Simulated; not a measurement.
# AlAs (P6_3mc): further runs

One crystal, AlAs, is run at these levels: LDA; tasks: single point, equation of state.

All numbers are computed with an electronic-structure code; they aren't measurements. Logs are shortened: lines on timing, memory, paths and dates and some standing lists are left out, and cuts for length are marked.

### Step 1. The crystal as given

The structure is hexagonal, space group P6_3mc (No. 186). Conventional cell: a = 4.002 Å, b = 4.002 Å, c = 6.578 Å, α = 90.00°, β = 90.00°, γ = 120.00°. As (site symmetry 3m) is surrounded by 4 Al at 2.45 to 2.46 Å. Al (site symmetry 3m) is surrounded by 4 As at 2.45 to 2.46 Å.

Measurements of this composition are mostly on another form, of space group No. 216.

### Step 2. Single point, LDA, 21.44 Å³/atom (volume scaled by 0.94)

File input.yaml:

```yaml
crystal:
  lattice:
    - [3.9206896149, 0.0, 0.0]
    - [-1.9603448075, 3.3954168069, 0.0]
    - [0.0, 0.0, 6.4435264038]
  atoms:
    - { symbol: As, position: [0.6666666667, 0.3333333333, 0.875317] }
    - { symbol: As, position: [0.3333333333, 0.6666666667, 0.375317] }
    - { symbol: Al, position: [0.6666666667, 0.3333333333, 0.500683] }
    - { symbol: Al, position: [0.3333333333, 0.6666666667, 0.000683] }
kpoints:
  mp_grid: { grid: [8, 8, 4] }
scf:
  occupations: { method: fermi_dirac, width: 0.05 }
hamiltonian:
  xc: lda
  pseudopotentials: { kind: all_electron, lapw: { basis_error: 0.002 } }
output:
  forces: true
  stress: true
  eigenvalues: true
```

Potentials or basis: all-electron LAPW, scalar-relativistic.

On the command line:

```
dft run input.yaml --threads 2 --pin off --max-ram 6144MiB --backend cpu --events-out ev --progress --plain --runs-dir out
```

Log:

```text
Warning: RAYON_NUM_THREADS=2 ignored (pool sized by the plan → 2); use --threads N
LAPW: plane waves up to 8.077 Å⁻¹, error target 2.0e-3 eV per atom; small_component_spin mean_spin; Al in spheres of 1.117 Å, 11 of its electrons in bands, Dirac shells []; As in spheres of 1.287 Å, 23 of its electrons in bands, Dirac shells [] (how accurate: hamiltonian.pseudopotentials.lapw.basis_error, Limitations)
Engine: dft, x86_64-unknown-linux-gnu
Pseudopotentials: kind: all_electron
Pseudopotential: As, LAPW, valence charge 23, lapw/all_electron/scalar/gaussian/As, Koelling and Harmon's equation, gaussian nucleus
Pseudopotential: Al, LAPW, valence charge 11, lapw/all_electron/scalar/gaussian/Al, Koelling and Harmon's equation, gaussian nucleus
Functional definition: SPW92
  exchange = slater_x
  correlation = pw_c
Crystal: 4 atoms, lattice volume = 85.779 Å³
Basis set: ecut = 248.53084437242404 eV, 761 PW (Γ), exchange–correlation at level 2
Bands: 41, of which v1, the nominal top of the filled ones, is band 34 counted from 1 (33 counted from 0)
Symmetry: 12 space group operations
Space group: P63mc (ITA 186), of the structure as read, at distance tolerance 4.4e-5 Å
k-points: 30 of 256 (time reversal used)
Non-local potential: As, projectors of the file, none
Non-local potential: Al, projectors of the file, none
Initial density: superposition of atomic densities (chi_scale 0.1, normalization cell, long waves kept (reshape's long-wave potential 0.00 eV rms))
Initial wavefunctions: plane waves of lowest kinetic energy (no species holds an atomic orbital)
Functional: x = slater, c = lda
iter 1 solved again at ethr=2.77e-3 eV; its pass at ethr=1.00e-1 eV (dr2=1.88e0 eV) is discarded
SCF iter   1: F=—  HF=-136051.541398 eV  |F-HF|=—  |Δ(HF+E_count)|=         —  Δρ=3.88e-2  dr2=1.88e0  ethr=2.77e-3  ⟨swp⟩=2.0  Hψ=8008  notcnv=0
preconditioner: auto → Resta (q_TF=auto, 2.625 Å⁻¹)  ε∞=3.5  [insulator: Δε(μ)=2.212 eV  Ē_g=10.095 eV  σ=0.050 eV  W_gap=1.00  n_scr=22 (ndim 8)  ℏωp=16.0 eV  f_vac=0.018  D(μ)=0.00/eV (n_scr^D=0)  ε∞_Penn≈3.5]
SCF iter   2: F=—  HF=-136051.087771 eV  |F-HF|=—  |Δ(HF+E_count)|=   4.54e-1  Δρ=2.17e-2  dr2=5.94e-1  ethr=2.77e-3  ⟨swp⟩=2.0  Hψ=3630  notcnv=0
iter 3 solved again at ethr=5.15e-5 eV; its pass at ethr=8.74e-4 eV (dr2=3.50e-2 eV) is discarded
SCF iter   3: F=—  HF=-136050.930814 eV  |F-HF|=—  |Δ(HF+E_count)|=   1.57e-1  Δρ=4.62e-3  dr2=3.49e-2  ethr=5.15e-5  ⟨swp⟩=2.0  Hψ=6140  notcnv=0
SCF iter   4: F=—  HF=-136050.926064 eV  |F-HF|=—  |Δ(HF+E_count)|=         —  Δρ=9.58e-4  dr2=1.00e-3  ethr=5.14e-5  ⟨swp⟩=2.4  Hψ=3543  notcnv=0
the basis was enlarged: its passes take 45.4 KiB over the memory plan, 2 of 2 planned eigensolver slots
SCF iter   5: F=—  HF=-136050.924860 eV  |F-HF|=—  |Δ(HF+E_count)|=   1.20e-3  Δρ=4.40e-4  dr2=2.11e-4  ethr=1.47e-6  ⟨swp⟩=2.8  Hψ=3482  notcnv=0
SCF iter   6: F=—  HF=-136050.924647 eV  |F-HF|=—  |Δ(HF+E_count)|=   2.13e-4  Δρ=2.19e-4  dr2=4.83e-5  ethr=3.10e-7  ⟨swp⟩=2.0  Hψ=3414  notcnv=0
SCF iter   7: F=—  HF=-136050.924670 eV  |F-HF|=—  |Δ(HF+E_count)|=   2.29e-5  Δρ=4.44e-5  dr2=2.43e-6  ethr=7.10e-8  ⟨swp⟩=2.7  Hψ=3448  notcnv=0
SCF iter   8: F=—  HF=-136050.924671 eV  |F-HF|=—  |Δ(HF+E_count)|=   1.26e-6  Δρ=9.57e-6  dr2=1.15e-7  ethr=3.57e-9  ⟨swp⟩=3.0  Hψ=3569  notcnv=0
SCF iter   9: F=-136050.924671 eV  HF=-136050.924671 eV  |F-HF|=1.40e-9  |Δ(HF+E_count)|=   4.23e-8  Δρ=2.09e-6  dr2=4.12e-9  ethr=1.68e-10  ⟨swp⟩=2.9  Hψ=3471  notcnv=0
SCF 1 converged in 9 iterations: F = -136050.924671 eV  dr2 = 4.12e-9
SCF converged after 9 iterations
Free energy (F): -136050.924671 eV
Harris-Foulkes:  -136050.924671 eV  (|F-HF|=1.40e-9)
Internal energy: -136050.924671 eV  (E = F + TS)
E sigma→0 (E₀):  -136050.924671 eV
Fermi energy:    8.706873 eV
--- Per-component energies (eV) ---
  E_band       = -3670.224236
  E_kinetic    = 138765.425754
  E_xc         = -5362.150530
  E_electrostatic = -269454.199896  (all electrons and nuclei)
  E_smearing   = -0.000000  (= −TS)
  E_closure    = 0.000000  (closes the sum)
  E_atoms      = -136029.937070  (free atoms, spherical and without spin; not in F)
  Σ components = -136050.924671   (vs F -136050.924671, Δ=0.00e0)
  Basis errors (estimates in eV, not in F): energy 8.4e-4 per atom: plane waves 7.9e-4 (4.8e-4 summed), levels above the bands 2.1e-49, relativity 3.9e-9, radial functions 5.6e-5, core shells 9.2e-11; eigenvalues (radial functions only) 2.3e-6; not estimated: angular momenta, meshes, grids; target (lapw.basis_error) 2.0e-3; muffin-tin radii Al 1.117 Å, As 1.287 Å
--- Forces (eV/Å), atoms counted from 1 ---
  atom   1  As     0.00000000    -0.00000000    -0.01716106
  atom   2  As    -0.00000000     0.00000000    -0.01716106
  atom   3  Al     0.00000000     0.00000000     0.01715948
  atom   4  Al    -0.00000000    -0.00000000     0.01715948
  max |Σ_I F_I| component: 3.15e-6 eV/Å
--- Stress (GPa, compression-positive) ---
        3.160863       0.000000      -0.000000
        0.000000       3.160863      -0.000000
       -0.000000      -0.000000       3.157204
  P = ⅓ Tr σ = 3.1596 GPa (31.596 kbar)
--- Band table (eV; the first three rows and the last of 30) ---
  k-point 0: bands = ["-175.2074", "-175.2074", "-119.1269", "-119.1269", "-119.1232", "-119.1232", "-119.1232", "-119.1232", "-94.1889", "-94.1888", "-56.3894", "-56.3891", "-56.3876", "-56.3876", "-56.3875", "-56.3875", "-26.7085", "-26.7082", "-26.7059", "-26.7059", "-26.7054", "-26.7054", "-26.6936", "-26.6936", "-26.6927", "-26.6927", "-4.4460", "-2.9116", "1.9473", "6.8823", "6.8823", "7.7752", "7.9067", "7.9067", "9.7718", "10.2123", "11.9332", "11.9332", "12.4147", "13.6105", "13.6105"]
  k-point 1: bands = ["-175.2074", "-175.2074", "-119.1269", "-119.1269", "-119.1232", "-119.1232", "-119.1232", "-119.1232", "-94.1889", "-94.1888", "-56.3893", "-56.3891", "-56.3876", "-56.3876", "-56.3875", "-56.3875", "-26.7084", "-26.7082", "-26.7058", "-26.7058", "-26.7054", "-26.7054", "-26.6934", "-26.6934", "-26.6928", "-26.6928", "-4.2829", "-3.2342", "2.6246", "6.3026", "7.0070", "7.0070", "7.7244", "7.7244", "9.9863", "11.1150", "12.0680", "12.0680", "12.4956", "13.1928", "13.1928"]
  k-point 2: bands = ["-175.2074", "-175.2074", "-119.1269", "-119.1269", "-119.1232", "-119.1232", "-119.1232", "-119.1232", "-94.1889", "-94.1889", "-56.3892", "-56.3892", "-56.3875", "-56.3875", "-56.3875", "-56.3875", "-26.7083", "-26.7083", "-26.7056", "-26.7056", "-26.7056", "-26.7056", "-26.6931", "-26.6931", "-26.6931", "-26.6931", "-3.8284", "-3.8284", "4.2553", "4.2553", "7.3379", "7.3379", "7.3379", "7.3379", "10.5837", "10.5837", "12.5151", "12.5151", "12.5151", "12.5151", "14.3209"]
  k-point 29: bands = ["-175.2074", "-175.2074", "-119.1269", "-119.1269", "-119.1232", "-119.1232", "-119.1232", "-119.1232", "-94.1888", "-94.1888", "-56.3892", "-56.3892", "-56.3877", "-56.3877", "-56.3877", "-56.3877", "-26.7075", "-26.7075", "-26.7054", "-26.7054", "-26.7050", "-26.7050", "-26.6931", "-26.6931", "-26.6927", "-26.6927", "-2.4673", "-2.4673", "2.2847", "2.2847", "4.3963", "4.3963", "6.4818", "6.4818", "10.5880", "10.5880", "12.5511", "12.5511", "13.8145", "13.8145", "16.1060"]
```

It took 36 s on 2 threads of Intel Xeon at 2.50GHz (Skylake/Cascade Lake), shared host; peak memory 0.4 GiB.

Results:

| Property | Result |
| --- | --- |
| Free energy | -136050.9247 eV |
| Pressure | 3.2 GPa |
| Largest force | 0.017 eV/Å |
| Band gap on the k mesh | 1.62 eV, indirect (least direct gap 1.87 eV) |

### Step 3. Single point, LDA, 21.90 Å³/atom (volume scaled by 0.96)

input.yaml, as its differences from that of step 2:

```diff
@@ -2,5 +2,5 @@
   lattice:
-    - [3.9206896149, 0.0, 0.0]
-    - [-1.9603448075, 3.3954168069, 0.0]
-    - [0.0, 0.0, 6.4435264038]
+    - [3.9483010149, 0.0, 0.0]
+    - [-1.9741505075, 3.4193289807, 0.0]
+    - [0.0, 0.0, 6.4889048454]
   atoms:
```

Potentials or basis: all-electron LAPW, scalar-relativistic.

On the command line:

```
dft run input.yaml --threads 2 --pin off --max-ram 6144MiB --backend cpu --events-out ev --progress --plain --runs-dir out
```

Run time: 39 s. Hardware: 2 threads of Intel Xeon at 2.50GHz (Skylake/Cascade Lake), shared host; peak memory 0.4 GiB.

Results (log left out):

```yaml
Free_energy: -136050.9502 eV
Pressure: 1.4 GPa
Largest_force: 0.012 eV/Å
Band_gap_on_the_k_mesh: 1.63 eV, indirect (least direct gap 1.80 eV)
```

### Step 4. Single point, LDA, 22.36 Å³/atom (volume scaled by 0.98)

input.yaml, as its differences from that of step 3:

```diff
@@ -2,5 +2,5 @@
   lattice:
-    - [3.9483010149, 0.0, 0.0]
-    - [-1.9741505075, 3.4193289807, 0.0]
-    - [0.0, 0.0, 6.4889048454]
+    - [3.9755315376, 0.0, 0.0]
+    - [-1.9877657688, 3.4429113051, 0.0]
+    - [0.0, 0.0, 6.5336573275]
   atoms:
```

On the command line:

```
dft run input.yaml --threads 2 --pin off --max-ram 6144MiB --backend cpu --events-out ev --progress --plain --runs-dir out
```

Wall time 40 s (2 threads of Intel Xeon at 2.50GHz (Skylake/Cascade Lake), shared host); peak memory 0.4 GiB.

The run converged. Its results:

```
Free energy            : -136050.9564 eV
Pressure               : -0.2 GPa
Largest force          : 0.008 eV/Å
Band gap on the k mesh : 1.64 eV, indirect (least direct gap 1.73 eV)
```

### Step 5. Single point, LDA, 22.81 Å³/atom

input.yaml, as its differences from that of step 4:

```diff
@@ -2,5 +2,5 @@
   lattice:
-    - [3.9755315376, 0.0, 0.0]
-    - [-1.9877657688, 3.4429113051, 0.0]
-    - [0.0, 0.0, 6.5336573275]
+    - [4.002394052, 0.0, 0.0]
+    - [-2.001197026, 3.466174925, 0.0]
+    - [0.0, 0.0, 6.577805]
   atoms:
```

On the command line:

```
dft run input.yaml --threads 2 --pin off --max-ram 6144MiB --backend cpu --events-out ev --progress --plain --runs-dir out
```

Wall time 41 s (2 threads of Intel Xeon at 2.50GHz (Skylake/Cascade Lake), shared host); peak memory 0.4 GiB.

The run converged. Its results:

- Free energy: -136050.9454 eV
- Pressure: -1.7 GPa
- Largest force: 0.004 eV/Å
- Band gap on the k mesh: 1.66 eV, indirect (least direct gap 1.66 eV)

### Step 6. Single point, LDA, 23.27 Å³/atom (volume scaled by 1.02)

input.yaml, as its differences from that of step 5:

```diff
@@ -2,5 +2,5 @@
   lattice:
-    - [4.002394052, 0.0, 0.0]
-    - [-2.001197026, 3.466174925, 0.0]
-    - [0.0, 0.0, 6.577805]
+    - [4.0289007454, 0.0, 0.0]
+    - [-2.0144503727, 3.4891303948, 0.0]
+    - [0.0, 0.0, 6.6213678921]
   atoms:
```

Potentials or basis: all-electron LAPW, scalar-relativistic.

On the command line:

```
dft run input.yaml --threads 2 --pin off --max-ram 6144MiB --backend cpu --events-out ev --progress --plain --runs-dir out
```

It took 41 s on 2 threads of Intel Xeon at 2.50GHz (Skylake/Cascade Lake), shared host; peak memory 0.39 GiB.

It converged, with:

```yaml
Free_energy: -136050.9189 eV
Pressure: -3.0 GPa
Band_gap_on_the_k_mesh: 1.60 eV, direct
```

### Step 7. Single point, LDA, 23.73 Å³/atom (volume scaled by 1.04)

input.yaml, as its differences from that of step 6:

```diff
@@ -2,5 +2,5 @@
   lattice:
-    - [4.0289007454, 0.0, 0.0]
-    - [-2.0144503727, 3.4891303948, 0.0]
-    - [0.0, 0.0, 6.6213678921]
+    - [4.0550631716, 0.0, 0.0]
+    - [-2.0275315858, 3.5117877205, 0.0]
+    - [0.0, 0.0, 6.6643649922]
   atoms:
```

On the command line:

```
dft run input.yaml --threads 2 --pin off --max-ram 6144MiB --backend cpu --events-out ev --progress --plain --runs-dir out
```

Run time: 39 s. Hardware: 2 threads of Intel Xeon at 2.50GHz (Skylake/Cascade Lake), shared host; peak memory 0.4 GiB.

It converged, with:

| Item | Value |
| --- | --- |
| Free energy | -136050.8784 eV |
| Pressure | -4.1 GPa |
| Largest force | 0.004 eV/Å |
| Band gap on the k mesh | 1.51 eV, direct |

### Step 8. Single point, LDA, 24.18 Å³/atom (volume scaled by 1.06)

input.yaml, as its differences from that of step 7:

```diff
@@ -2,5 +2,5 @@
   lattice:
-    - [4.0550631716, 0.0, 0.0]
-    - [-2.0275315858, 3.5117877205, 0.0]
-    - [0.0, 0.0, 6.6643649922]
+    - [4.0808922958, 0.0, 0.0]
+    - [-2.0404461479, 3.5341563983, 0.0]
+    - [0.0, 0.0, 6.7068143214]
   atoms:
```

On the command line:

```
dft run input.yaml --threads 2 --pin off --max-ram 6144MiB --backend cpu --events-out ev --progress --plain --runs-dir out
```

Run time: 36 s. Hardware: 2 threads of Intel Xeon at 2.50GHz (Skylake/Cascade Lake), shared host; peak memory 0.4 GiB.

Results (log left out):

| Item | Value |
| --- | --- |
| Free energy | -136050.8254 eV |
| Pressure | -5.2 GPa |
| Largest force | 0.007 eV/Å |
| Band gap on the k mesh | 1.36 eV, direct |

### Step 9. Equation of state, LDA

Potentials or basis: all-electron LAPW, scalar-relativistic.

No new run: the results of the series are fitted here.

Results:

```
Equilibrium volume                        : 22.29 Å³/atom
Bulk modulus at fixed shape and positions : 75 GPa
Pressure derivative of the bulk modulus   : 4.3
```

Energy against volume, from the lowest point:
```tsv
volume (Å³/atom)	energy (meV/atom)
21.445	7.94
21.901	1.57
22.357	0.00
22.813	2.75
23.270	9.39
23.726	19.52
24.182	32.76
```

Caveat: the cell was scaled at fixed shape and fractional positions, which overstates the stiffness of a crystal with free parameters, most of all of layers and chains.
